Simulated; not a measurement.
Input and command of a calculation (plane waves; scalar-relativistic PAW potentials unless the input names others):

```yaml
crystal:
  lattice:
    - [-1.4779238836, 1.4779238836, 1.7349541242]
    - [1.4779238836, -1.4779238836, 1.7349541242]
    - [1.4779238836, 1.4779238836, -1.7349541242]
  atoms:
    - { symbol: Al, position: [0.0, 0.0, 0.0] }
basis:
  ecutwfc: 420
kpoints:
  mp_grid: { grid: [0, 26, 26] }
hamiltonian:
  xc: pbesol
scf:
  occupations: { method: gaussian, width: 0.15 }
  max_iter: 75
output:
  forces: true
  eigenvalues: true
  stress: true
```

```bash
dft run input.yaml --threads 2 --pin off --max-ram 5120MiB --backend cpu --events-out ev --progress --plain --runs-dir out
```

**Question.** What will the program do with this input?

**Answer.** The program refuses it, because of a mesh with a zero (kpoints.mp_grid.grid: [26, 26, 26] → [0, 26, 26]). With the sound run's settings it is accepted.

Abridged log:
```
Error: invalid value for `kpoints.mp_grid.grid`: each dimension must be in 1..=255
```